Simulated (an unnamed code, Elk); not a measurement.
**What DFT gives for ZnO (P6_3mc)**

The conventional cell has a = 3.230 Å, b = 3.230 Å, c = 5.214 Å, α = 90.00°, β = 90.00°, γ = 120.00°. Around Zn (atom 1) lie 4 O at 1.97 to 1.98 Å. Around O (atom 3) lie 4 Zn at 1.97 to 1.98 Å.

The unnamed code runs use the cell relaxed by PAW under their functional, Elk runs the cell as listed.

Task: What are its gap and electron mass? (PBEsol, all-electron LAPW in the unnamed code, scalar-relativistic; a = 3.230, c = 5.214 Å; k mesh 8×8×4, fixed occupations, basis error target 1 meV/atom)

Result: Kohn-Sham band edges (the gap between refined extrema, the direct gap on the fine mesh): gap = 0.72 eV, least direct gap = 0.72 eV, electron conductivity mass = 0.134 mₑ, ε∞ without local fields (PAW) = 5.47.

Task: How far does TB-mBJ open the gap? (TB-mBJ, all-electron APW+lo in Elk 11.2.3 with local patches, scalar-relativistic; a = 3.249, c = 5.206 Å; k mesh 10×10×6, Fermi-Dirac smearing of 0.027 eV, RKmax 7.5; semilocal: LDA on 10×10×6)

Result: Kohn-Sham gaps on a k mesh: semilocal gap = 0.74 eV, TB-mBJ gap = 2.61 eV, c = 1.41.

Task: How stiff is it? (PBEsol, all-electron LAPW in the unnamed code, scalar-relativistic; a = 3.230, c = 5.214 Å; k mesh 8×8×4, strains of ±0.008, fixed occupations, basis error target 1 meV/atom)

Result: Elastic moduli (Hill averages, relaxed ions; θ_D from sound speeds over directions): B = 145 GPa, G = 40.7 GPa, C11 = 203 GPa, C33 = 216 GPa, C44 = 36.4 GPa, ν = 0.372, θ_D = 393 K.

Task: How does it vibrate? (PBEsol, all-electron LAPW in the unnamed code, scalar-relativistic; a = 3.230, c = 5.214 Å; k mesh 6×6×4, fixed occupations, basis error target 1 meV/atom; q mesh 1×1×1)

Result: Harmonic phonons by finite displacements (no LO-TO term; negative means unstable): highest mode = 531 cm⁻¹, lowest optical at Γ = 88.8 cm⁻¹.

Task: How does it screen a field? (PBEsol, PAW on the unnamed code's default frozen-core files (fitted under PBE), scalar-relativistic; a = 3.230, c = 5.214 Å; k mesh 6×6×4, fixed occupations, cutoff 420 eV)

Result: Dielectric response and Born charges by linear response (direction means): ε∞ = 5.32, largest |Z*| = 2.13 e, ε₀ = 10.4.

Task: How much do local fields and the kernel change ε∞?

Result: From 5.47 (independent particles) to 5.32 (linear response), -3 %. The two sums use different k meshes, so a part of a few per cent can be the mesh's.

Known limits: semilocal gaps are low, and light masses and ε∞ follow the gap (band edges); TB-mBJ has no energy functional, levels alone carry meaning (TB-mBJ); constants at zero field, no piezoelectric stiffening (moduli); zone-boundary modes aren't tested (phonons, field response); frozen-core PAW files fitted under PBE, their cores solved anew for the functional of the run (field response); field response not resolved by the mesh (field response); semilocal gaps are low, so ε∞ comes out large.

Time and hardware: wall time on Arm Neoverse V1 or Intel Xeon 6975P-C (Granite Rapids). PBEsol band structure in the unnamed code (2 runs, 4 atoms), 50 to 66 s each on 2 threads; PBEsol phonon run in the unnamed code (2 runs), 2.8 to 4.8 min each on one thread; PBEsol elastic-constant run in the unnamed code (4 atoms), 21 min on 2 threads. The hosts were shared with other jobs. The unnamed code was a development build.
